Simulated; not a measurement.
Calculated with an electronic-structure code: HfSi, vacancy hop by nudged elastic band

input.yaml:

```yaml
crystal:
  lattice:
    - [6.906279, 0.0, 0.0]
    - [0.0, 7.562922, 0.0]
    - [0.0, 0.0, 5.2361]
  atoms:
    - { symbol: Si, position: [0.03887034, 0.1255378, 0.63113531] }
    - { symbol: Si, position: [0.45752458, 0.3721834, 0.12858912] }
    - { symbol: Si, position: [0.54298122, 0.12760525, 0.87389392] }
    - { symbol: Si, position: [0.95759947, 0.37919571, 0.3676775] }
    - { symbol: Hf, position: [0.17858775, 0.12005991, 0.12478979] }
    - { symbol: Hf, position: [0.32103103, 0.37569953, 0.62403751] }
    - { symbol: Hf, position: [0.67815031, 0.12320454, 0.37711138] }
    - { symbol: Hf, position: [0.82328529, 0.37397324, 0.87480148] }
    - { symbol: Si, position: [0.03837724, 0.62975127, 0.62698151] }
    - { symbol: Si, position: [0.45799454, 0.87609202, 0.12590332] }
    - { symbol: Si, position: [0.54416955, 0.62341992, 0.86950932] }
    - { symbol: Si, position: [0.96304846, 0.87364854, 0.37217722] }
    - { symbol: Hf, position: [0.18227531, 0.62430427, 0.12529938] }
    - { symbol: Hf, position: [0.32235848, 0.87593469, 0.62771671] }
    - { symbol: Hf, position: [0.682166, 0.62438974, 0.37751309] }
kpoints:
  mp_grid: { grid: [2, 2, 3] }
magnetization:
  spin_polarized: false
scf:
  occupations: { method: gaussian, width: 0.1 }
hamiltonian:
  pseudopotentials: { kind: paw }
  xc: pbe
basis:
  ecutwfc: 420
neb:
  images: 5
  relax_end_points: true
  climbing: true
  f_tol: 0.05
  max_iterations: 40
  order_check: false
  final_atoms:
    - { symbol: Si, position: [0.03887034, 0.1255378, 0.63113531] }
    - { symbol: Si, position: [0.45752458, 0.3721834, 0.12858912] }
    - { symbol: Si, position: [0.54298122, 0.12760525, 0.87389392] }
    - { symbol: Si, position: [0.95759947, 0.37919571, 0.3676775] }
    - { symbol: Hf, position: [-0.17909563, -0.12203022, -0.12476498] }
    - { symbol: Hf, position: [0.32103103, 0.37569953, 0.62403751] }
    - { symbol: Hf, position: [0.67815031, 0.12320454, 0.37711138] }
    - { symbol: Hf, position: [0.82328529, 0.37397324, 0.87480148] }
    - { symbol: Si, position: [0.03837724, 0.62975127, 0.62698151] }
    - { symbol: Si, position: [0.45799454, 0.87609202, 0.12590332] }
    - { symbol: Si, position: [0.54416955, 0.62341992, 0.86950932] }
    - { symbol: Si, position: [0.96304846, 0.87364854, 0.37217722] }
    - { symbol: Hf, position: [0.18227531, 0.62430427, 0.12529938] }
    - { symbol: Hf, position: [0.32235848, 0.87593469, 0.62771671] }
    - { symbol: Hf, position: [0.682166, 0.62438974, 0.37751309] }
```

Launch command:

```bash
dft run input.yaml --threads 4 --pin off --max-ram 8192MiB --backend cpu --events-out ev --progress --plain --runs-dir out
```

Origin of the cell: a database entry, scaled a little.

The cell is 1×2×1 cells of HfSi with one Hf taken out; atom 5 (Hf) hops into the empty site, 3.34 Å away before the end points are relaxed. All atoms were shaken by about 0.02 Å first.

Output (shortened):

```
SCF iter   1: F=—  HF=-115145.198057 eV  Δρ=3.48e-3  dr2=5.47e-2  defer=18
SCF iter   2: F=—  HF=-115145.192608 eV  Δρ=1.39e-3  dr2=1.24e-2  defer=24
SCF iter   3: F=—  HF=-115145.190737 eV  Δρ=6.36e-4  dr2=3.00e-3  defer=24
[… 2 lines left out …]
SCF iter   6: F=—  HF=-115145.190197 eV  Δρ=2.04e-5  dr2=1.40e-6  defer=24
SCF iter   7: F=—  HF=-115145.190197 eV  Δρ=6.80e-6  dr2=1.57e-7  defer=24
SCF iter   8: F=-115145.190197 eV  HF=-115145.190197 eV  Δρ=2.13e-6  dr2=1.53e-8
NEB iter   1: max|band force component| = 7.594e0 eV/Å  barrier→ = 6.1464 eV  barrier← = 6.1464 eV  Δτ_max = 0.2000 Å  (71 SCF iters)
NEB iter   2: max|band force component| = 3.572e0 eV/Å  barrier→ = 3.6774 eV  barrier← = 3.6774 eV  Δτ_max = 0.2000 Å  (52 SCF iters)
NEB iter   3: max|band force component| = 1.036e0 eV/Å  barrier→ = 2.7139 eV  barrier← = 2.7139 eV  Δτ_max = 0.0918 Å  (47 SCF iters)
NEB iter   4: max|band force component| = 4.086e-1 eV/Å  barrier→ = 2.4546 eV  barrier← = 2.4545 eV  CI = image 3  Δτ_max = 0.0388 Å  (47 SCF iters)
NEB iter   5: max|band force component| = 8.120e-2 eV/Å  barrier→ = 2.4212 eV  barrier← = 2.4212 eV  CI = image 3  Δτ_max = 0.0155 Å  (36 SCF iters)
NEB iter   6: max|band force component| = 3.671e-2 eV/Å  barrier→ = 2.4180 eV  barrier← = 2.4179 eV  CI = image 3  Δτ_max = 0.0000 Å  (30 SCF iters)
--- NEB band (7 images, 6 band iterations, 283 SCF iterations, 72 more in tests of the images' electronic states and relaxations of end points) ---
  forward barrier  = 2.417951 eV
  backward barrier = 2.417939 eV
  lagrangian_above_aufbau_ev (what the smearing adds, to first order; not taken off the barriers): saddle image -0.020393 eV, end points -0.018755 and -0.018737 eV
  climbing image's point = of an order that was not read
  energies are F+E_penalty+E_count in eV, relative to image 0
  image     s (Å)  Δ vs image 0  max|band force component| (eV/Å)
      0    0.0000      0.000000                                 —
      1    0.6232      0.743201                          1.160e-2
      2    1.2464      2.035937                          3.671e-2
  *   3    1.8694      2.417951                          3.352e-2
      4    2.4922      2.035456                          3.617e-2
      5    3.1150      0.743356                          1.139e-2
      6    3.7380      0.000012                                 —
```

The converged band:

| image | path over all atoms (Å) | ΔF (eV) | Hf x | y | z (Å) |
| --- | --- | --- | --- | --- | --- |
| 0 | 0.00 | 0.000 | 1.23 | 0.91 | 0.66 |
| 1 | 0.62 | 0.743 | 0.89 | 0.63 | 0.47 |
| 2 | 1.25 | 2.036 | 0.45 | 0.33 | 0.26 |
| 3 | 1.87 | 2.418 | 0.00 | 0.00 | 0.00 |
| 4 | 2.49 | 2.035 | -0.44 | -0.32 | -0.26 |
| 5 | 3.12 | 0.743 | -0.88 | -0.63 | -0.47 |
| 6 | 3.74 | 0.000 | -1.22 | -0.90 | -0.66 |

Relaxed start, forces in eV/Å:

```xyz
15
Lattice="6.906 0.000 0.000 0.000 7.563 0.000 0.000 0.000 5.236" Properties=species:S:1:pos:R:3:forces:R:3 pbc="T T T" image=0
Si    0.218    0.882    3.387   -0.001   -0.001    0.002
Si    3.163    2.836    0.667    0.001    0.000    0.000
Si    3.806    0.885    4.520    0.000    0.000    0.000
Si    6.662    2.836    1.909   -0.002    0.000    0.000
Hf    1.232    0.907    0.657   -0.001   -0.002    0.000
Hf    2.217    2.836    3.240    0.000    0.000    0.003
Hf    4.674    0.958    1.961    0.002    0.000   -0.001
Hf    5.690    2.836    4.566   -0.001    0.000   -0.004
Si    0.218    4.790    3.387   -0.001    0.000    0.002
Si    3.217    6.618    0.727   -0.002    0.000    0.000
Si    3.806    4.787    4.520    0.000    0.000    0.000
Si    6.600    6.618    1.895    0.001    0.000    0.000
Hf    1.232    4.765    0.657   -0.001    0.002   -0.001
Hf    2.236    6.617    3.264    0.002    0.001    0.001
Hf    4.674    4.714    1.961    0.002    0.000   -0.001
```

Highest image (3), forces in eV/Å:

```xyz
15
Lattice="6.906 0.000 0.000 0.000 7.563 0.000 0.000 0.000 5.236" Properties=species:S:1:pos:R:3:forces:R:3 pbc="T T T" image=3
Si    0.431    1.051    2.926    0.002   -0.001   -0.016
Si    3.117    2.765    0.633   -0.011   -0.008   -0.003
Si    3.917    0.808    4.521   -0.006    0.023    0.007
Si    6.643    2.828    1.686    0.014    0.033    0.002
Hf    0.005    0.001    0.001   -0.003    0.004    0.000
Hf    2.263    2.897    3.255   -0.023   -0.010    0.011
Hf    4.688    0.964    1.964    0.014   -0.013   -0.008
Hf    5.652    2.810    4.448    0.017    0.026    0.004
Si    0.272    4.739    3.551   -0.014   -0.034   -0.002
Si    2.998    6.759    0.717    0.006   -0.023   -0.007
Si    3.798    4.802    4.604    0.011    0.009    0.003
Si    6.485    6.516    2.312   -0.003    0.003    0.016
Hf    1.263    4.757    0.790   -0.016   -0.029   -0.001
Hf    2.227    6.603    3.274   -0.011    0.011    0.005
Hf    4.652    4.670    1.983    0.022    0.010   -0.011
```

Relaxed end, forces in eV/Å:

```xyz
15
Lattice="6.906 0.000 0.000 0.000 7.563 0.000 0.000 0.000 5.236" Properties=species:S:1:pos:R:3:forces:R:3 pbc="T T T" image=6
Si    0.315    0.949    3.341   -0.005    0.000    0.004
Si    3.110    2.780    0.718   -0.002   -0.003    0.000
Si    3.698    0.949    4.511    0.000    0.000    0.003
Si    6.697    2.777    1.850    0.001    0.001    0.002
Hf   -1.224   -0.903   -0.655    0.002    0.002   -0.002
Hf    2.241    2.853    3.277   -0.002   -0.004    0.000
Hf    4.679    0.949    1.974    0.002    0.000    0.000
Hf    5.683    2.802    4.581    0.002   -0.002   -0.002
Si    0.253    4.731    3.330   -0.001    0.000   -0.007
Si    3.110    6.681    0.718   -0.001    0.003    0.000
Si    3.752    4.731    4.571    0.005    0.000    0.004
Si    6.697    6.685    1.850    0.001   -0.001    0.002
Hf    1.225    4.731    0.672    0.001    0.000    0.002
Hf    2.241    6.608    3.277   -0.002    0.004    0.000
Hf    4.698    4.731    1.999    0.001    0.000   -0.007
```

Barrier of this path: 2.42 eV forwards, 2.42 eV backwards, after 6 band iterations.

Caveats: no moments, though an odd count or open d shells may carry them; no spin-orbit coupling, though heavy elements are present; the k mesh is coarse if the cell is a metal; a small cell with a neutral vacancy and no spin, whose shape can make like sites unlike; the cell is held at a rescaled volume, and strain moves barriers; the hop was drawn among near neighbours and need not be the easiest path; few images and a loose tolerance, and neither the top nor the ends were tested for their order.

The run took 8.2 min on 4 threads of Arm Neoverse V1 (shared host), peak memory 2 GiB, from the program's own first density.
